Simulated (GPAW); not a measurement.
# Rh (Fm-3m) in GPAW: further runs

One crystal, Rh, is run at these levels: LDA, PBEsol, RPBE, revPBE; tasks: relaxation of cell and atoms.

Program: GPAW 26.7.0. These are calculated values, not measurements. Logs are shortened: lines on timing, memory, paths and dates and some standing lists are left out, and cuts for length are marked. The log counts tension as positive stress, the text compression.

### 1 The crystal as given

The structure is cubic, space group Fm-3m (No. 225). The conventional cell has a = 3.796 Å, b = 3.796 Å, c = 3.796 Å, α = 90.00°, β = 90.00°, γ = 90.00°. Rh (site symmetry m-3m) is surrounded by 12 Rh at 2.68 Å.

### 2 Relaxation of cell and atoms, LDA

Input file run.py:

```python
from ase.filters import FrechetCellFilter
from ase.io import read, write
from ase.optimize import BFGS
from gpaw import GPAW, PW

atoms = read('POSCAR')

calc = GPAW(mode=PW(600),
            xc='LDA',
            kpts={'size': (12, 12, 12), 'gamma': True},
            occupations={'name': 'fermi-dirac', 'width': 0.05},
            nbands=16,
            convergence={'density': 1e-05, 'forces': 0.0001},
            maxiter=150,
            txt='gpaw.txt')
atoms.calc = calc
opt = BFGS(FrechetCellFilter(atoms), trajectory='relax.traj', logfile='-')
done = opt.run(fmax=0.02, steps=100)
calc.write('gs.gpw')
write('result.traj', atoms)
print('Converged:', done)
print('Cell:', atoms.cell.cellpar().round(4))
print('Volume:', round(atoms.get_volume(), 4))
print(atoms.get_scaled_positions().round(5))
```

Input file POSCAR:

```
Rh
1.0
    0.0000000000      1.8978500000      1.8978500000
    1.8978500000      0.0000000000      1.8978500000
    1.8978500000      1.8978500000      0.0000000000
Rh
1
Direct
    0.0000000000      0.0000000000      0.0000000000
```

Potentials or basis: the program's PAW data sets (release 1.2.1) made for this functional, pw.

Started as:

```console
$ OMP_NUM_THREADS=1 python run.py
```

gpaw.txt:

```text
__  _  _
 | _ |_)|_||  |
 |__||  | ||/\| - 26.7.0

Input parameters:
  mode=PW(ecut=600.0),
  convergence={'density': 1e-05, 'forces': 0.0001},
  kpts=MonkhorstPack(size=(12, 12, 12), gamma=True),
  maxiter=150,
  nbands=16,
  occupations=Occupations(name='fermi-dirac', width=0.05),
  xc=XC(name='LDA')

Diagonalizing LCAO Hamiltonian
Converting LCAO to pw mode

       Rh

Atoms  # Å, Bohr magnetons
|   | symbol |        x |        y |        z |    initial magnetic moments |
|---|--------|----------|----------|----------|-----------------------------|
| 0 |     Rh | 0.000000 | 0.000000 | 0.000000 | ( 0.0000,  0.0000,  0.0000) |

Unit cell  # Å
| periodic |        x |        y |        z |  lengths |    angles |
|----------|----------|----------|----------|----------|-----------|
|      yes | 0.000000 | 1.897850 | 1.897850 | 2.683965 | 60.000000 |
|      yes | 1.897850 | 0.000000 | 1.897850 | 2.683965 | 60.000000 |
|      yes | 1.897850 | 1.897850 | 0.000000 | 2.683965 | 60.000000 |

Number of symmetries: 48
Symmetry operations  # r_c * U_cc + t_c -> r_c
|    | kind |            matrix            |
|----|------|------------------------------|
|  0 |  σ   |  1, 0, 0,  1, 0,-1,  1,-1, 0 |
|  1 |  C2  |  1, 0, 0,  1,-1, 0,  1, 0,-1 |
|  2 |  E   |  1, 0, 0,  0, 1, 0,  0, 0, 1 |
|  3 |  σ   |  1, 0, 0,  0, 0, 1,  0, 1, 0 |
|  4 |  C4  |  1, 0,-1,  1, 0, 0,  1,-1, 0 |
|  5 |  S6  |  1, 0,-1,  1,-1, 0,  1, 0, 0 |
|  6 |  σ   |  1, 0,-1,  0, 1,-1,  0, 0,-1 |
|  7 |  C3  |  1, 0,-1,  0, 0,-1,  0, 1,-1 |
|  8 |  S6  |  1,-1, 0,  1, 0, 0,  1, 0,-1 |
|  9 |  C4  |  1,-1, 0,  1, 0,-1,  1, 0, 0 |
| 10 |  C3  |  1,-1, 0,  0,-1, 1,  0,-1, 0 |
| 11 |  σ   |  1,-1, 0,  0,-1, 0,  0,-1, 1 |
| 12 |  σ   |  0, 1, 0,  1, 0, 0,  0, 0, 1 |
| 13 |  C4  |  0, 1, 0,  0, 1,-1, -1, 1, 0 |
| 14 |  C3  |  0, 1, 0,  0, 0, 1,  1, 0, 0 |
| 15 |  S6  |  0, 1, 0, -1, 1, 0,  0, 1,-1 |
| 16 |  C2  |  0, 1,-1,  1, 0,-1,  0, 0,-1 |
| 17 |  σ   |  0, 1,-1,  0, 1, 0, -1, 1, 0 |
| 18 |  S4  |  0, 1,-1,  0, 0,-1,  1, 0,-1 |
| 19 |  C4  |  0, 1,-1, -1, 1, 0,  0, 1, 0 |
| 20 |  C3  |  0, 0, 1,  1, 0, 0,  0, 1, 0 |
| 21 |  σ   |  0, 0, 1,  0, 1, 0,  1, 0, 0 |
[... 128 lines left out ...]
convergence criteria:
- Maximum integral of absolute [dens]ity change: 1e-05 electrons / valence electron
- Maximum change in the atomic [forces] across last 2 cycles: 0.0001 eV/Ang OR
Maximum error relative to the maximum force is below inf
- Maximum [total energy] change in last 3 cyles: 0.0005 eV / valence electron
- Maximum integral of absolute [eigenst]ate change: 4e-08 eV^2 / valence electron
maximum number of iterations: 150

SCF iterations
|iter     | |      energy | eigst |  dens |force |
|---------|-|-------------|-------|-------|------|
|iter:   1| |   -9.494187 | +0.07 |       |      |
|iter:   2| |   -9.336249 | -2.71 | -1.08 |      |
|iter:   3| |   -8.771710 | -2.05 | -1.13 |      |
|iter:   4| |   -8.763720 | -3.87 | -2.32 |      |
|iter:   5| |   -8.759743 | -4.00 | -2.52 |      |
|iter:   6| |   -8.759734c| -6.61 | -3.59 |      |
|iter:   7| |   -8.759735c| -7.14 | -3.81 |      |
|iter:   8| |   -8.759735c| -8.16c| -5.20c|      |
|iter:   9| |   -8.759735c| -9.26c| -5.93c|-23.86c|

Converged in 9 steps
Energy contributions relative to reference atoms: (reference = -130009.130234)

Energy contributions:
  Kinetic:          -4.420344
  Coulomb:           1.951327
  Zero:             -0.155760
  External:          0.000000
  Xc:               -6.130874
  Entropy:          -0.008166
  Spinorbit:         0.000000
  ----------------------------
  Free energy:      -8.763818
  Extrapolated:     -8.759735

dipole moment: (-11.560847, -11.560847, -11.560847)  # |e|*Ang

Fermi level: 11.651
Eigenvalues  # (at kpt = [-0.000, -0.000, -0.000])
| band index |      eig [eV] | occ [0-2] |
|------------|---------------|-----------|
|          0 |       -34.660 |     2.000 |
|          1 |       -34.660 |     2.000 |
|          2 |       -34.660 |     2.000 |
|          3 |         3.552 |     2.000 |
|          4 |         8.500 |     2.000 |
|          5 |         8.500 |     2.000 |
[... 8 lines left out ...]
|         14 |        43.148 |     0.000 |
|         15 |        43.763 |     0.000 |

No gap
No difference between direct/indirect transitions

Stress tensor  # eV/Ang^3
|         x |         y |         z |
|-----------|-----------|-----------|
|  0.052657 | -0.000000 | -0.000000 |
| -0.000000 |  0.052657 |  0.000000 |
| -0.000000 |  0.000000 |  0.052657 |

Forces  # eV/Ang
|       x |       y |        z |
|---------|---------|----------|
| 0.00000 | 0.00000 | -0.00000 |  # Rh   0

Interpolating wave functions to new cell

       Rh

Atoms  # Å, Bohr magnetons
|   | symbol |        x |        y |         z |    initial magnetic moments |
|---|--------|----------|----------|-----------|-----------------------------|
| 0 |     Rh | 0.000000 | 0.000000 | -0.000000 | ( 0.0000,  0.0000,  0.0000) |

Unit cell  # Å
| periodic |        x |        y |        z |  lengths |    angles |
|----------|----------|----------|----------|----------|-----------|
|      yes | 0.000000 | 1.878432 | 1.878432 | 2.656504 | 60.000000 |
|      yes | 1.878432 | 0.000000 | 1.878432 | 2.656504 | 60.000000 |
|      yes | 1.878432 | 1.878432 | 0.000000 | 2.656504 | 60.000000 |

Number of symmetries: 48
Symmetry operations  # r_c * U_cc + t_c -> r_c
|    | kind |            matrix            |
|----|------|------------------------------|
|  0 |  σ   |  1, 0, 0,  1, 0,-1,  1,-1, 0 |
|  1 |  C2  |  1, 0, 0,  1,-1, 0,  1, 0,-1 |
|  2 |  E   |  1, 0, 0,  0, 1, 0,  0, 0, 1 |
|  3 |  σ   |  1, 0, 0,  0, 0, 1,  0, 1, 0 |
|  4 |  C4  |  1, 0,-1,  1, 0, 0,  1,-1, 0 |
|  5 |  S6  |  1, 0,-1,  1,-1, 0,  1, 0, 0 |
|  6 |  σ   |  1, 0,-1,  0, 1,-1,  0, 0,-1 |
|  7 |  C3  |  1, 0,-1,  0, 0,-1,  0, 1,-1 |
|  8 |  S6  |  1,-1, 0,  1, 0, 0,  1, 0,-1 |
|  9 |  C4  |  1,-1, 0,  1, 0,-1,  1, 0, 0 |
| 10 |  C3  |  1,-1, 0,  0,-1, 1,  0,-1, 0 |
| 11 |  σ   |  1,-1, 0,  0,-1, 0,  0,-1, 1 |
| 12 |  σ   |  0, 1, 0,  1, 0, 0,  0, 0, 1 |
| 13 |  C4  |  0, 1, 0,  0, 1,-1, -1, 1, 0 |
| 14 |  C3  |  0, 1, 0,  0, 0, 1,  1, 0, 0 |
| 15 |  S6  |  0, 1, 0, -1, 1, 0,  0, 1,-1 |
| 16 |  C2  |  0, 1,-1,  1, 0,-1,  0, 0,-1 |
| 17 |  σ   |  0, 1,-1,  0, 1, 0, -1, 1, 0 |
| 18 |  S4  |  0, 1,-1,  0, 0,-1,  1, 0,-1 |
| 19 |  C4  |  0, 1,-1, -1, 1, 0,  0, 1, 0 |
| 20 |  C3  |  0, 0, 1,  1, 0, 0,  0, 1, 0 |
| 21 |  σ   |  0, 0, 1,  0, 1, 0,  1, 0, 0 |
[... 128 lines left out ...]
convergence criteria:
- Maximum integral of absolute [dens]ity change: 1e-05 electrons / valence electron
- Maximum change in the atomic [forces] across last 2 cycles: 0.0001 eV/Ang OR
Maximum error relative to the maximum force is below inf
- Maximum [total energy] change in last 3 cyles: 0.0005 eV / valence electron
- Maximum integral of absolute [eigenst]ate change: 4e-08 eV^2 / valence electron
maximum number of iterations: 150

SCF iterations
|iter     | |      energy | eigst |  dens |force |
|---------|-|-------------|-------|-------|------|
|iter:   1| |   -8.799654 | -1.34 |       |      |
|iter:   2| |   -8.792443 | -4.65 | -1.74 |      |
|iter:   3| |   -8.769417 | -3.42 | -1.79 |      |
|iter:   4| |   -8.769998 | -4.88 | -2.64 |      |
|iter:   5| |   -8.770402c| -4.84 | -2.93 |      |
|iter:   6| |   -8.770402c| -7.14 | -3.91 |      |
|iter:   7| |   -8.770403c| -8.13c| -4.20 |      |
|iter:   8| |   -8.770403c| -9.59c| -5.82c|      |
|iter:   9| |   -8.770403c|-10.31c| -6.14c|-25.05c|

Converged in 9 steps
Energy contributions relative to reference atoms: (reference = -130009.130234)

Energy contributions:
  Kinetic:          -1.189425
  Coulomb:          -0.731370
  Zero:             -0.166784
  External:          0.000000
  Xc:               -6.678984
  Entropy:          -0.007679
  Spinorbit:         0.000000
  ----------------------------
  Free energy:      -8.774242
  Extrapolated:     -8.770403

dipole moment: (-11.450235, -11.450235, -11.450235)  # |e|*Ang

Fermi level: 12.237
Eigenvalues  # (at kpt = [-0.000, -0.000, -0.000])
| band index |      eig [eV] | occ [0-2] |
|------------|---------------|-----------|
|          0 |       -34.129 |     2.000 |
|          1 |       -34.129 |     2.000 |
|          2 |       -34.129 |     2.000 |
|          3 |         3.904 |     2.000 |
|          4 |         8.929 |     2.000 |
|          5 |         8.929 |     2.000 |
[... 8 lines left out ...]
|         14 |        43.572 |     0.000 |
|         15 |        45.029 |     0.000 |

No gap
No difference between direct/indirect transitions

Stress tensor  # eV/Ang^3
|         x |         y |         z |
|-----------|-----------|-----------|
| -0.003606 |  0.000000 |  0.000000 |
|  0.000000 | -0.003606 |  0.000000 |
|  0.000000 |  0.000000 | -0.003606 |

Forces  # eV/Ang
|        x |       y |        z |
|----------|---------|----------|
| -0.00000 | 0.00000 | -0.00000 |  # Rh   0

Interpolating wave functions to new cell

       Rh

Atoms  # Å, Bohr magnetons
|   | symbol |        x |         y |        z |    initial magnetic moments |
|---|--------|----------|-----------|----------|-----------------------------|
| 0 |     Rh | 0.000000 | -0.000000 | 0.000000 | ( 0.0000,  0.0000,  0.0000) |

Unit cell  # Å
| periodic |        x |         y |         z |  lengths |    angles |
|----------|----------|-----------|-----------|----------|-----------|
|      yes | 0.000000 |  1.879635 |  1.879635 | 2.658206 | 60.000000 |
|      yes | 1.879635 | -0.000000 |  1.879635 | 2.658206 | 60.000000 |
|      yes | 1.879635 |  1.879635 | -0.000000 | 2.658206 | 60.000000 |

Number of symmetries: 48
Symmetry operations  # r_c * U_cc + t_c -> r_c
|    | kind |            matrix            |
|----|------|------------------------------|
|  0 |  σ   |  1, 0, 0,  1, 0,-1,  1,-1, 0 |
|  1 |  C2  |  1, 0, 0,  1,-1, 0,  1, 0,-1 |
|  2 |  E   |  1, 0, 0,  0, 1, 0,  0, 0, 1 |
|  3 |  σ   |  1, 0, 0,  0, 0, 1,  0, 1, 0 |
|  4 |  C4  |  1, 0,-1,  1, 0, 0,  1,-1, 0 |
|  5 |  S6  |  1, 0,-1,  1,-1, 0,  1, 0, 0 |
|  6 |  σ   |  1, 0,-1,  0, 1,-1,  0, 0,-1 |
|  7 |  C3  |  1, 0,-1,  0, 0,-1,  0, 1,-1 |
|  8 |  S6  |  1,-1, 0,  1, 0, 0,  1, 0,-1 |
|  9 |  C4  |  1,-1, 0,  1, 0,-1,  1, 0, 0 |
| 10 |  C3  |  1,-1, 0,  0,-1, 1,  0,-1, 0 |
| 11 |  σ   |  1,-1, 0,  0,-1, 0,  0,-1, 1 |
| 12 |  σ   |  0, 1, 0,  1, 0, 0,  0, 0, 1 |
| 13 |  C4  |  0, 1, 0,  0, 1,-1, -1, 1, 0 |
| 14 |  C3  |  0, 1, 0,  0, 0, 1,  1, 0, 0 |
| 15 |  S6  |  0, 1, 0, -1, 1, 0,  0, 1,-1 |
| 16 |  C2  |  0, 1,-1,  1, 0,-1,  0, 0,-1 |
| 17 |  σ   |  0, 1,-1,  0, 1, 0, -1, 1, 0 |
| 18 |  S4  |  0, 1,-1,  0, 0,-1,  1, 0,-1 |
| 19 |  C4  |  0, 1,-1, -1, 1, 0,  0, 1, 0 |
| 20 |  C3  |  0, 0, 1,  1, 0, 0,  0, 1, 0 |
| 21 |  σ   |  0, 0, 1,  0, 1, 0,  1, 0, 0 |
[... 128 lines left out ...]
convergence criteria:
- Maximum integral of absolute [dens]ity change: 1e-05 electrons / valence electron
- Maximum change in the atomic [forces] across last 2 cycles: 0.0001 eV/Ang OR
Maximum error relative to the maximum force is below inf
- Maximum [total energy] change in last 3 cyles: 0.0005 eV / valence electron
- Maximum integral of absolute [eigenst]ate change: 4e-08 eV^2 / valence electron
maximum number of iterations: 150

SCF iterations
|iter     | |      energy | eigst |  dens |force |
|---------|-|-------------|-------|-------|------|
|iter:   1| |   -8.770533 | -3.68 |       |      |
|iter:   2| |   -8.770508 | -7.01 | -2.95 |      |
|iter:   3| |   -8.770435c| -5.85 | -3.00 |      |
|iter:   4| |   -8.770438c| -7.29 | -3.85 |      |
|iter:   5| |   -8.770440c| -7.21 | -4.14 |      |
|iter:   6| |   -8.770440c| -8.29c| -5.13c|      |
|iter:   7| |   -8.770440c| -8.58c| -5.41c|-25.70c|

Converged in 7 steps
Energy contributions relative to reference atoms: (reference = -130009.130234)

Energy contributions:
  Kinetic:          -1.400641
  Coulomb:          -0.556063
  Zero:             -0.166044
  External:          0.000000
  Xc:               -6.643839
  Entropy:          -0.007707
  Spinorbit:         0.000000
  ----------------------------
  Free energy:      -8.774294
  Extrapolated:     -8.770440

dipole moment: (-11.457117, -11.457117, -11.457117)  # |e|*Ang

Fermi level: 12.200
Eigenvalues  # (at kpt = [-0.000, -0.000, -0.000])
| band index |      eig [eV] | occ [0-2] |
|------------|---------------|-----------|
|          0 |       -34.163 |     2.000 |
|          1 |       -34.163 |     2.000 |
|          2 |       -34.163 |     2.000 |
|          3 |         3.882 |     2.000 |
|          4 |         8.902 |     2.000 |
|          5 |         8.902 |     2.000 |
[... 8 lines left out ...]
|         14 |        43.545 |     0.000 |
|         15 |        44.949 |     0.000 |

No gap
No difference between direct/indirect transitions

Stress tensor  # eV/Ang^3
|         x |        y |         z |
|-----------|----------|-----------|
|  0.000165 | 0.000000 | -0.000000 |
|  0.000000 | 0.000165 |  0.000000 |
| -0.000000 | 0.000000 |  0.000165 |

Forces  # eV/Ang
|       x |       y |       z |
|---------|---------|---------|
| 0.00000 | 0.00000 | 0.00000 |  # Rh   0

# Writing to gs.gpw (mode='')
```

Run time: 19 s. Hardware: 1 thread of Arm Neoverse V2, shared host; peak memory 0.16 GiB.

What came out:

```
Free energy                            : -8.7743 eV
Relaxed volume                         : 13.28 Å³/atom
Relaxed cell                           : a = 2.658 Å, b = 2.658 Å, c = 2.658 Å, α = 60.00°, β = 60.00°, γ = 60.00°
Space group after relaxing (to 0.05 Å) : Fm-3m (No. 225)
Energy gained by relaxing              : 10.7 meV/atom
Ionic steps                            : 3
Pressure after relaxing                : 0.0 GPa
Band gap on the k mesh                 : none (metal or under the smearing width)
```

The path:
```csv
step,energy change (eV),largest force (eV/Å),pressure (GPa),volume (Å³)
1,0.0000,0.0000,-8.44,13.67
2,-0.0107,0.0000,0.58,13.26
3,-0.0107,0.0000,-0.03,13.28
```

Final structure:
```xyz
1
Lattice="0.0000 1.8796 1.8796 1.8796 0.0000 1.8796 1.8796 1.8796 0.0000" Properties=species:S:1:pos:R:3 pbc="T T T"
Rh    0.0000    0.0000    0.0000
```

Caveat: the real-space grid changes only in steps as the cell moves. Zero-point motion and thermal expansion aren't in these numbers.

### 3 Relaxation of cell and atoms, PBEsol

Input file run.py:

```python
from ase.filters import FrechetCellFilter
from ase.io import read, write
from ase.optimize import LBFGS
from gpaw import GPAW, PW, setup_paths

setup_paths.insert(0, '.')

atoms = read('Rh.xyz')

calc = GPAW(mode=PW(600),
            xc='PBEsol',
            kpts={'size': (12, 12, 12), 'gamma': True},
            occupations={'name': 'fermi-dirac', 'width': 0.05},
            nbands=16,
            convergence={'density': 1e-05, 'forces': 0.0001},
            maxiter=150,
            txt='gpaw.txt')
atoms.calc = calc
opt = LBFGS(FrechetCellFilter(atoms), trajectory='relax.traj', logfile='-')
done = opt.run(fmax=0.02, steps=60)
calc.write('gs.gpw')
write('result.traj', atoms)
print('Converged:', done)
print('Cell:', atoms.cell.cellpar().round(4))
print('Volume:', round(atoms.get_volume(), 4))
print(atoms.get_scaled_positions().round(5))
```

Input file Rh.xyz:

```xyz
1
Lattice="0.0000000000 1.8978500000 1.8978500000 1.8978500000 0.0000000000 1.8978500000 1.8978500000 1.8978500000 0.0000000000" Properties=species:S:1:pos:R:3 pbc="T T T"
Rh     0.0000000000      0.0000000000      0.0000000000
```

Potentials or basis: PAW data sets generated in the run's folder for this functional, pw.

Started as:

```console
$ gpaw-setup -f PBEsol Rh
$ OMP_NUM_THREADS=1 python run.py
```

Run time: 16 s. Hardware: 1 thread of Arm Neoverse V2, shared host; peak memory 0.15 GiB.

It converged, with:

| Quantity | Value |
| --- | --- |
| Free energy | -8.1752 eV |
| Relaxed volume | 13.60 Å³/atom |
| Relaxed cell | a = 2.679 Å, b = 2.679 Å, c = 2.679 Å, α = 60.00°, β = 60.00°, γ = 60.00° |
| Space group after relaxing (to 0.05 Å) | Fm-3m (No. 225) |
| Energy gained by relaxing | 0.3 meV/atom |
| Ionic steps | 2 |
| Pressure after relaxing | 0.1 GPa |
| Band gap on the k mesh | none (metal or under the smearing width) |

The path:
| step | energy change (eV) | largest force (eV/Å) | pressure (GPa) | volume (Å³) |
| --- | --- | --- | --- | --- |
| 1 | 0.0000 | 0.0000 | -1.44 | 13.67 |
| 2 | -0.0003 | 0.0000 | 0.07 | 13.60 |

Final structure:
```
Rh
1.0
     0.00000    1.89452    1.89452
     1.89452    0.00000    1.89452
     1.89452    1.89452    0.00000
Rh
1
Cartesian
  0.0000 0.0000 0.0000
```

Levels at points of the mesh, in eV from the Fermi level:
| k point | band 4 | band 5 | band 6 | band 7 | band 8 | band 9 | band 10 | band 11 |
| --- | --- | --- | --- | --- | --- | --- | --- | --- |
| (0.00, 0.00, 0.00) | -8.12 | -3.16 | -3.16 | -3.16 | -1.03 | -1.03 | 16.27 | 22.02 |
| (0.50, 0.50, 0.00) | -6.44 | -6.06 | 0.54 | 0.99 | 0.99 | 3.19 | 12.33 | 13.61 |
| (0.50, 0.50, 0.50) | -6.24 | -3.24 | -3.24 | 0.56 | 0.56 | 0.64 | 8.69 | 15.70 |

Caveat: the real-space grid changes only in steps as the cell moves.

### 4 Relaxation of cell and atoms, RPBE

Input file run.py:

```python
from ase.filters import FrechetCellFilter
from ase.io import read, write
from ase.optimize import BFGS
from gpaw import GPAW, PW

atoms = read('Rh.xyz')

calc = GPAW(mode=PW(600),
            xc='RPBE',
            kpts={'size': (12, 12, 12), 'gamma': True},
            occupations={'name': 'fermi-dirac', 'width': 0.05},
            nbands=16,
            convergence={'density': 1e-05, 'forces': 0.0001},
            maxiter=150,
            txt='gpaw.txt')
atoms.calc = calc
opt = BFGS(FrechetCellFilter(atoms), trajectory='relax.traj', logfile='-')
done = opt.run(fmax=0.05, steps=100)
calc.write('gs.gpw')
write('result.traj', atoms)
print('Converged:', done)
print('Cell:', atoms.cell.cellpar().round(4))
print('Volume:', round(atoms.get_volume(), 4))
print(atoms.get_scaled_positions().round(5))
```

Rh.xyz is that of step 3.

Potentials or basis: the program's PAW data sets (release 1.2.1) made for this functional, pw.

Started as:

```console
$ OMP_NUM_THREADS=1 python run.py
```

Wall time 16 s (1 thread of Arm Neoverse V2, shared host); peak memory 0.15 GiB.

It converged, with:

- Free energy: -6.6813 eV
- Relaxed volume: 14.42 Å³/atom
- Relaxed cell: a = 2.732 Å, b = 2.732 Å, c = 2.732 Å, α = 60.00°, β = 60.00°, γ = 60.00°
- Space group after relaxing (to 0.05 Å): Fm-3m (No. 225)
- Energy gained by relaxing: 31.9 meV/atom
- Ionic steps: 2
- Pressure after relaxing: 0.2 GPa
- Band gap on the k mesh: none (metal or under the smearing width)

The path:
```csv
step,energy change (eV),largest force (eV/Å),pressure (GPa),volume (Å³)
1,0.0000,0.0000,14.54,13.67
2,-0.0319,0.0000,0.15,14.42
```

Final structure:
```
CELL_PARAMETERS angstrom
0.00000 1.93178 1.93178
1.93178 0.00000 1.93178
1.93178 1.93178 0.00000
ATOMIC_POSITIONS crystal
Rh 0.00000 0.00000 0.00000
```

Levels at points of the mesh, in eV from the Fermi level:
```csv
k point,band 4,band 5,band 6,band 7,band 8,band 9,band 10,band 11
"(0.00, 0.00, 0.00)",-7.56,-2.85,-2.85,-2.85,-0.94,-0.94,16.36,21.80
"(0.50, 0.50, 0.00)",-5.85,-5.50,0.46,0.88,0.88,3.25,11.69,13.38
"(0.50, 0.50, 0.50)",-5.69,-2.93,-2.93,0.50,0.50,0.83,8.20,15.78
```

Caveat: the real-space grid changes only in steps as the cell moves. RPBE and its kin give volumes clearly too large for solids.

[end of part 1 of 2]
